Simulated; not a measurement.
Input and command of a calculation (plane waves; scalar-relativistic PAW potentials unless the input names others):

```yaml
crystal:
  lattice:
    - [2.9385037636, 0.0, 0.0]
    - [0.0, 4.1556718756, 0.0]
    - [0.0, 0.0, 25.2335078134]
  atoms:
    - { symbol: Ti, position: [0.0, 0.5, 0.3368536813] }
    - { symbol: Co, position: [0.5, 0.0, 0.3368536813] }
    - { symbol: Ti, position: [0.0, 0.0, 0.4191979972] }
    - { symbol: Co, position: [0.5, 0.5, 0.4191979972] }
    - { symbol: Ti, position: [0.0, 0.5, 0.5036671056] }
    - { symbol: Co, position: [0.5, 0.0, 0.4979883554] }
    - { symbol: Ti, position: [0.0, 0.0, 0.5860357424] }
    - { symbol: Co, position: [0.5, 0.5, 0.5762374632] }
    - { symbol: "N", position: [0.0, 0.0, 0.6534903616] }
basis:
  ecutwfc: 420
kpoints:
  mp_grid: { grid: [3, 2, 1] }
hamiltonian:
  xc: pbesol
scf:
  occupations: { method: gaussian, width: 0.1 }
  initial_density: { chi_scale: 0.3 }
output:
  forces: true
  eigenvalues: true
efield:
  axis: 3
  dipole_correction: true
  ramp_width: 0.04
```

```bash
dft run input.yaml --threads 2 --pin off --max-ram 5120MiB --backend cpu --events-out ev --progress --plain --runs-dir out
```

Abridged log:
```
Pseudopotentials: kind: paw
Pseudopotential: Ti, paw, valence charge 12, recommended cutoff 420 eV (normal)
Pseudopotential: Co, paw, valence charge 17, recommended cutoff 420 eV (normal)
Pseudopotential: N, paw, valence charge 5, recommended cutoff 420 eV (normal)
Functional definition: PBEsol
Crystal: 9 atoms, lattice volume = 308.138 Å³
Basis set: ecut = 420 eV, 5969 PW (Γ), exchange–correlation on 40×60×360 points (8 copies of the dense FFT grid, shifted against one another)
Bands: 73, of which v1, the nominal top of the filled ones, is band 61 counted from 1 (60 counted from 0)
Symmetry: 4 space group operations
Space group: Pmm2 (ITA 25), of the structure as read, at distance tolerance 6.8e-5 Å
k-points: 4 of 6
Initial density: superposition of atomic densities (chi_scale 0.3, normalization cell, long waves kept whole (reshape's long-wave potential 17.65 eV rms))
Initial wavefunctions: pseudopotential atomic-orbital guess
Functional: x = pbesol(κ = 0.804, μ = 0.12345679), c = pbesol(β = 0.046)
SCF iter   1: F=—  HF=-32023.735212 eV  |F-HF|=—  |Δ(HF+E_count)|=         —  Δρ=7.84e-1  dr2=2.85e4  ethr=3.10e-3  p=-6.176 e·Å  D=-3.63e0 V/Å  ΔV_dip=91.52 eV  dr2_dipole=1.69e4  V_vac-E_F(+/−)=83.86/-7.66 eV  ⟨swp⟩=58.2  Hψ=6467  notcnv=0  defer=9
efield: sawtooth ramp at fractional position 0.9752 (placed from the atoms, in the widest stretch of the axis that holds none; the zero of the levels goes with the place), width 0.0400; the density the first Hamiltonian is built on has a dipole p = -6.176 e·Å; the dipole correction subtracts the counter field D = -3.63e0 V/Å, which shifts the + side's vacuum level by +91.52 eV against the − side's; the planar-averaged density in the ramp window peaks in size at 1.5e-5 e/Å³
SCF iter   2: F=—  HF=-125843.995913 eV  |F-HF|=—  |Δ(HF+E_count)|=    9.38e4  Δρ=2.44e0  dr2=2.23e5  ethr=3.10e-3  p=73.575 e·Å  D=4.32e1 V/Å  ΔV_dip=-1090.25 eV  dr2_dipole=1.52e5  V_vac-E_F(+/−)=-70.92/1017.34 eV  ⟨swp⟩=46.0  Hψ=21728  notcnv=247  defer=45  recentre
SCF iter   3: F=—  HF=-37301.693317 eV  |F-HF|=—  |Δ(HF+E_count)|=    8.85e4  Δρ=1.55e0  dr2=6.35e4  ethr=3.10e-3  p=19.485 e·Å  D=1.14e1 V/Å  ΔV_dip=-288.73 eV  dr2_dipole=1.88e4  V_vac-E_F(+/−)=18.73/303.72 eV  ⟨swp⟩=46.0  Hψ=13528  notcnv=31  defer=49
SCF iter   4: F=—  HF=-32510.954777 eV  |F-HF|=—  |Δ(HF+E_count)|=    4.79e3  Δρ=7.82e-1  dr2=1.76e4  ethr=3.10e-3  p=13.146 e·Å  D=7.72e0 V/Å  ΔV_dip=-194.80 eV  dr2_dipole=4.97e3  V_vac-E_F(+/−)=42.73/236.66 eV  ⟨swp⟩=34.8  Hψ=8602  notcnv=0  defer=44
SCF iter   5: F=—  HF=-31668.521970 eV  |F-HF|=—  |Δ(HF+E_count)|=    8.42e2  Δρ=7.42e-1  dr2=1.85e4  ethr=3.10e-3  p=7.443 e·Å  D=4.37e0 V/Å  ΔV_dip=-110.30 eV  dr2_dipole=6.85e3  V_vac-E_F(+/−)=52.34/163.15 eV  ⟨swp⟩=34.2  Hψ=6801  notcnv=0  defer=39
SCF iter   6: F=—  HF=-31427.457046 eV  |F-HF|=—  |Δ(HF+E_count)|=    2.41e2  Δρ=6.58e-1  dr2=1.05e4  ethr=3.10e-3  p=7.278 e·Å  D=4.27e0 V/Å  ΔV_dip=-107.84 eV  dr2_dipole=2.38e3  V_vac-E_F(+/−)=33.06/140.28 eV  ⟨swp⟩=36.8  Hψ=9070  notcnv=0  defer=44
SCF iter   7: F=—  HF=-30935.036364 eV  |F-HF|=—  |Δ(HF+E_count)|=    4.92e2  Δρ=5.06e-1  dr2=1.35e3  ethr=3.10e-3  p=6.965 e·Å  D=4.09e0 V/Å  ΔV_dip=-103.21 eV  dr2_dipole=6.33e0  V_vac-E_F(+/−)=28.72/131.84 eV  ⟨swp⟩=26.5  Hψ=5419  notcnv=0  defer=33
SCF iter   8: F=—  HF=-30911.418396 eV  |F-HF|=—  |Δ(HF+E_count)|=    2.36e1  Δρ=4.95e-1  dr2=5.16e3  ethr=3.10e-3  p=6.181 e·Å  D=3.63e0 V/Å  ΔV_dip=-91.60 eV  dr2_dipole=1.87e3  V_vac-E_F(+/−)=31.01/122.63 eV  ⟨swp⟩=21.8  Hψ=3393  notcnv=0  defer=35  recentre
   ...
SCF iter  26: F=—  HF=-30644.043147 eV  |F-HF|=—  |Δ(HF+E_count)|=   1.42e-4  Δρ=1.47e-3  dr2=7.82e-3  ethr=3.53e-5  p=-0.240 e·Å  D=-1.41e-1 V/Å  ΔV_dip=3.56 eV  dr2_dipole=8.13e-4  V_vac-E_F(+/−)=8.13/4.57 eV  ⟨swp⟩=2.0  Hψ=377  notcnv=0  defer=10
SCF iter  27: F=—  HF=-30644.042946 eV  |F-HF|=—  |Δ(HF+E_count)|=   2.01e-4  Δρ=2.51e-4  dr2=1.86e-4  ethr=6.46e-6  p=-0.241 e·Å  D=-1.42e-1 V/Å  ΔV_dip=3.57 eV  dr2_dipole=1.05e-6  V_vac-E_F(+/−)=8.15/4.57 eV  ⟨swp⟩=2.2  Hψ=370  notcnv=0  defer=10
SCF iter  28: F=—  HF=-30644.043007 eV  |F-HF|=—  |Δ(HF+E_count)|=   6.04e-5  Δρ=8.87e-5  dr2=2.16e-5  ethr=1.54e-7  p=-0.241 e·Å  D=-1.42e-1 V/Å  ΔV_dip=3.58 eV  dr2_dipole=1.54e-6  V_vac-E_F(+/−)=8.15/4.57 eV  ⟨swp⟩=3.0  Hψ=425  notcnv=0  defer=10
SCF iter  29: F=—  HF=-30644.042996 eV  |F-HF|=—  |Δ(HF+E_count)|=   1.05e-5  Δρ=8.97e-5  dr2=2.54e-5  ethr=1.78e-8  p=-0.242 e·Å  D=-1.42e-1 V/Å  ΔV_dip=3.58 eV  dr2_dipole=1.76e-6  V_vac-E_F(+/−)=8.15/4.57 eV  ⟨swp⟩=2.5  Hψ=433  notcnv=0  defer=10
SCF iter  30: F=—  HF=-30644.043001 eV  |F-HF|=—  |Δ(HF+E_count)|=   4.61e-6  Δρ=3.36e-5  dr2=2.72e-6  ethr=1.78e-8  p=-0.242 e·Å  D=-1.42e-1 V/Å  ΔV_dip=3.58 eV  dr2_dipole=1.73e-8  V_vac-E_F(+/−)=8.15/4.57 eV  ⟨swp⟩=2.0  Hψ=331  notcnv=0  defer=10
SCF iter  31: F=—  HF=-30644.043002 eV  |F-HF|=—  |Δ(HF+E_count)|=   8.88e-7  Δρ=8.69e-6  dr2=2.27e-7  ethr=2.24e-9  p=-0.242 e·Å  D=-1.42e-1 V/Å  ΔV_dip=3.58 eV  dr2_dipole=2.19e-10  V_vac-E_F(+/−)=8.15/4.57 eV  ⟨swp⟩=2.2  Hψ=397  notcnv=0  defer=10
SCF iter  32: F=—  HF=-30644.043003 eV  |F-HF|=—  |Δ(HF+E_count)|=   6.36e-7  Δρ=5.12e-6  dr2=1.18e-7  ethr=8.26e-11  p=-0.242 e·Å  D=-1.42e-1 V/Å  ΔV_dip=3.58 eV  dr2_dipole=2.53e-8  V_vac-E_F(+/−)=8.15/4.57 eV  ⟨swp⟩=21.8  Hψ=1909  notcnv=0
SCF iter  33: F=-30644.043003 eV  HF=-30644.043003 eV  |F-HF|=8.50e-8  |Δ(HF+E_count)|=   2.63e-7  Δρ=3.04e-6  dr2=2.51e-8  ethr=8.26e-11  p=-0.242 e·Å  D=-1.42e-1 V/Å  ΔV_dip=3.58 eV  dr2_dipole=1.18e-10  V_vac-E_F(+/−)=8.15/4.57 eV  ⟨swp⟩=4.0  Hψ=897  notcnv=0
SCF 1 converged in 33 iterations: F = -30644.043003 eV  dr2 = 2.51e-8
SCF converged after 33 iterations
Free energy (F): -30644.043003 eV
Harris-Foulkes:  -30644.043003 eV  (|F-HF|=8.50e-8)
Internal energy: -30644.009891 eV  (E = F + TS)
E sigma→0 (E₀):  -30644.026447 eV
Entropy (-TS):   -0.033112 eV (-3.679 meV/atom)
Fermi energy:    1.761573 eV
Dipole field:    D = -0.141945 V/Å  (p = -0.241715 e·Å, saw-weighted, corrected)
Work function:   Φ+ = 8.1503 eV   Φ− = 4.5685 eV
Levels:          The Fermi level and band energies are counted from a zero that moves with the ramp; work functions are not
--- Forces (eV/Å), atoms counted from 1 ---
  atom   1  Ti     0.00000000     0.00000000    -0.69494330
  atom   2  Co     0.00000000     0.00000000     1.65688976
  atom   3  Ti     0.00000000     0.00000000    -0.72879898
  atom   4  Co     0.00000000     0.00000000    -0.25156332
  atom   5  Ti     0.00000000     0.00000000     0.01286147
  atom   6  Co     0.00000000     0.00000000     0.03560664
  atom   7  Ti     0.00000000     0.00000000    -0.16222836
  atom   8  Co     0.00000000     0.00000000    -0.19888975
  atom   9  N      0.00000000     0.00000000     0.33126157
```

Apart from outputs, empty bands and the relaxation, which only the reference makes, the input differs from a reference run on usual settings in scf.initial_density.chi_scale: not typed → 0.3; kpoints.mp_grid.grid: [10, 7, 1] → [3, 2, 1]. The reference, at the same geometry, ended its own course with largest force 1.640 eV/Å (on an atom or along a direction that it held fixed), no gap on the mesh. This run converged in 33 SCF iterations with an energy at zero smearing 54.51 meV/atom below the reference's, largest force 1.657 eV/Å, no gap on the mesh. Its k mesh is looser than usual, and the result moved.

It took 22 s on 2 threads of Intel(R) Xeon(R) 6975P-C (Granite Rapids) (shared host), peak memory 0.61 GiB.